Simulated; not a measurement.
# SiC (Moissanite 3C) under changes of volume

One of the cells (10.346 Å³/atom); the others are scaled copies at fixed shape and fractional positions:

```xyz
2
Lattice="0.0000 2.1790 2.1790 2.1790 0.0000 2.1790 2.1790 2.1790 0.0000" Properties=species:S:1:pos:R:3 pbc="T T T"
Si    0.0000    0.0000    0.0000
C     3.2685    3.2685    3.2685
```

| Quantity | Value |
| --- | --- |
| Program | unnamed code |
| Functional | BLYP |
| Potentials or basis | built-in PAW |
| Cutoff | 420 eV (not typed: the program's choice for these potentials) |
| k mesh | 10 × 10 × 10 |
| Occupations | fermi-dirac, width 0.05 eV |
| Spin | no spin polarisation |

| volume (Å³/atom) | energy over the lowest point (meV/atom) | pressure (GPa) | gap on the mesh (eV) |
| --- | --- | --- | --- |
| 9.725 | 68.67 | 23.7 | 1.65 |
| 9.932 | ? | ? | ? |
| 10.139 | 22.25 | 12.6 | 1.69 |
| 10.346 | 9.09 | 7.8 | 1.70 |
| 10.553 | 1.86 | 3.5 | 1.72 |
| 10.760 | 0.00 | -0.5 | 1.73 |
| 10.967 | 2.93 | -4.1 | 1.74 |

Question: What does the run at 9.932 Å³/atom give?

Answer: Energy over the lowest point 41.87 meV/atom; pressure 17.9 GPa; gap on the mesh 1.67 eV.

Worked out: A Birch-Murnaghan fit of order 3 (a polynomial in V^(-2/3)) to the other rows has its minimum at 10.73 Å³/atom with B0 = V·E''(V) = 197 GPa and B' = 4.0. It gives 41.87 meV/atom at 9.932 Å³/atom, against the run's 41.87, and -dE/dV = 17.9 GPa, against 17.9. A straight line through the other rows of the gap, of slope 0.75 eV per unit of ln V, gives 1.67 eV, against the run's 1.67.

Energies are extrapolated to zero smearing.

Caveats: the PAW data sets come from PBE, with cores solved anew for the run's functional, which leaves a small shift of forces and pressure.

A mesh can miss the band edges.

Cost: 7 timed runs behind this (BLYP single point; inputs of 2 atoms) took 0.56 to 0.74 s of wall time each (median 0.57 s), on 2 threads of AMD EPYC 7B13 (Zen 3). Launch command: `dft run input.yaml --threads 2 --pin off --max-ram 5120MiB --backend cpu --events-out ev --progress --plain --runs-dir out`. The hosts were shared, and the program was a development build.
